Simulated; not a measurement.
# ZrS2 (CdI2 type): a single-point run

Wanted: a converged single-point run for ZrS2 (CdI2 type), and a check of what comes out. The structure is shown as the input types it.

Program: an electronic-structure code. Level of theory: Kohn-Sham DFT, with the functional, basis and potentials that each input names (as first typed). These are calculated values, not measurements.

1 further run of the same task is left out (set aside as unsound or not needed).

**What is known from experiment.**

Rietveld refinement of X-ray data from a commercial powder at ambient conditions gives c = 5.833 ± 0.002 Å and a cell volume of 67.676 ± 0.006 Å³ [1]. The c axis spans the van der Waals gap, so it tests the treatment of dispersion most directly.

The bulk modulus is 32.7 ± 8.8 GPa, from a third-order Birch-Murnaghan fit to room-temperature diffraction on powder compressed without a pressure medium [1]. With an uncertainty of about a quarter and non-hydrostatic stress, it is only a loose check.

Raman scattering from the powder at ambient conditions places the in-plane Eg mode at 248.8 cm⁻¹ and the out-of-plane A1g mode at 332.7 cm⁻¹ [1]. A broad peak lies close to A1g, and the source explains it by an anharmonic effect involving acoustic phonons [1].

Ellipsometry on a bulk crystal with a native oxide layer shows peaks in the in-plane ε₂ near 2.5 and 2.9 eV, tentatively assigned to excitons [2]. They are better compared with a calculated absorption spectrum that includes electron-hole interaction than with a band gap.

Under pressure, the trigonal phase transforms to a Pmm2 phase at 5.5 GPa without a medium, by diffraction, and the transition appears at 5.4 GPa in methanol-ethanol, by Raman scattering [1]. Earlier work in inert gas, quoted in [1], found a monoclinic structure at 3.0 GPa. The source attributes the different pathway to deviatoric stress [1]. Since the Pmm2 phase survives decompression [1], its onset pressure need not match a calculated enthalpy crossing.

Sources

[1] "Deviatoric stress-induced metallization, layer reconstruction and collapse of van der Waals bonded zirconium disulfide" (2024, doi:10.1038/s42004-024-01223-1)
[2] "Near-infrared optical properties and proposed phase-change usefulness of transition metal disulfides" (2019, arXiv:1905.09740)

The runs below aren't set against these values.

## 1. The starting structure

Symmetry: P-3m1, No. 164, trigonal system. The conventional cell has a = 3.685 Å, b = 3.685 Å, c = 6.758 Å, α = 90.00°, β = 90.00°, γ = 120.00°. Zr (site symmetry -3m) has 6 S at 2.57 Å as nearest neighbours. S (site symmetry 3m) is surrounded by 3 Zr at 2.57 Å.

Coordinates:

```
Zr S
1.0
     3.68518    0.00000    0.00000
    -1.84259    3.19146    0.00000
     0.00000    0.00000    6.75780
Zr S
1 2
Direct
  0.00000 0.00000 0.00000
  0.33333 0.66667 0.21432
  0.66667 0.33333 0.78568
```

## 2. The run

Contents of input.yaml:

```yaml
crystal:
  lattice:
    - [3.68518208201, 0.0, 0.0]
    - [-1.842591041005, 3.191461300592, 0.0]
    - [0.0, 0.0, 6.7578046356]
  atoms:
    - { symbol: Zr, position: [0.0, 0.0, 0.0] }
    - { symbol: S, position: [0.3333333333333, 0.6666666666667, 0.2143236176] }
    - { symbol: S, position: [0.6666666666667, 0.3333333333333, 0.7856763824] }
basis:
  ecutwfc: 420
  ecutrho_ratio: 4
kpoints:
  mp_grid: { grid: [10, 10, 6] }
hamiltonian:
  xc: pbe
  hubbard: { sites: [{ species: Zr, l: d, u_eff: 40.0 }] }
scf:
  occupations: { method: gaussian, width: 0.05 }
  max_iter: 80
output:
  forces: true
  stress: true
```

Command:

```sh
$ dft run input.yaml --threads 2 --pin off --max-ram 2662MiB --backend cpu --events-out ev --progress --plain --runs-dir out
```

What happens when this is run?

This run ends as converged. It gives a pressure of 44 GPa and a largest force of 4.6 eV/Å, which is large; a structure far from rest gives such values too, whatever the setting.

In the input, hamiltonian.hubbard.sites is [{species: Zr, l: d, u_eff: 40.0}]. The U is far outside the few eV that correlated shells need; it reshapes the shell's occupations.

Run again and compare: delete hamiltonian.hubbard.sites.

Cost: one of the runs behind this, the PBE single point (3 atoms in its input), needed 20 s of wall time on 2 threads of Arm Neoverse V2, with a peak memory of 0.48 GiB. The host was shared, so the time is rough. The program was a development build.
